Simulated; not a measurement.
A series in volume scale on SnSe

Results calculated with an electronic-structure code, not measured. Free energy against uniform scaling of the volume at fixed shape and fractions; periodic cell, basis, potentials, k mesh and filling as listed.

The cell before it is scaled or strained (space group Fm-3m, No. 225):
```
cell vectors (Å)
   0.0000     3.0100     3.0100
   3.0100     0.0000     3.0100
   3.0100     3.0100     0.0000
atoms (fractions of the cell vectors)
Sn  0.00000  0.00000  0.00000
Se  0.50000  0.50000  0.50000
```

Settings of every row: functional PBE; dispersion none; potentials PAW; wave cutoff 500 eV; density cutoff 2000 eV; k mesh 6x6x6; k shift 0x0x0; occupations cold; smearing width 0.05 eV; spin none.

Limits: coarse k mesh, up to 40 meV an atom off.

| row | volume scale | V (Å³/atom) | energy above lowest point (meV/atom) |
| --- | --- | --- | --- |
| 1 | 0.94 | 25.635 | 24.2 |
| 2 | 0.96 | 26.18 | 12 |
| 3 | 0.98 | 26.725 | 4.2 |
| 4 | 1 | 27.271 | 0.3 |
| 5 | 1.02 | 27.816 | 0 |
| 6 | 1.04 | 28.362 | ? |
| 7 | 1.06 | 28.907 | 8.5 |

Question: what energy above lowest point should row 6 give?

Worked fit of energy above lowest point. Take u = (V_r/V)^(2/3) − 1 with V_r = 26.998 Å³ an atom, which is twice the finite (Eulerian) strain; such expansions in the strain, on which the Birch-Murnaghan equation of state is built, carry the rest volume and the bulk modulus. The shown rows have u = 0.03514, 0.02072, 0.0068, -0.00668, -0.0197, -0.04453. Least squares give energy above lowest point = 1.79 + 285.9 × u + 9923 × u² + 2603 × u³ meV/atom; a parabola predicts inner rows, each left out in turn, worse (root mean square 0.056 against 0.028 meV/atom). All shown rows lie on it to the printed digit. Its lowest point lies at u = -0.0145, or V = 27.6 Å³ an atom, and the curvature there gives the bulk modulus at fixed shape and fractions, B = (4/9)(1 + u)² E″(u)/V = 49.2 GPa. The withheld row has u = -0.03232, so the fit gives 1.79 + 285.9 × (-0.03232) + 9923 × (-0.03232)² + 2603 × (-0.03232)³ = 2.8 meV/atom.

The calculation gave 2.8 meV/atom. The fit meets it to the printed digit.

Run times: 7 timed runs behind this (inputs of 2 atoms) took 0.97 to 1.1 s of wall time each (median 1.1 s), on one thread of Arm Neoverse V1. The hosts were shared, and the program was a development build.
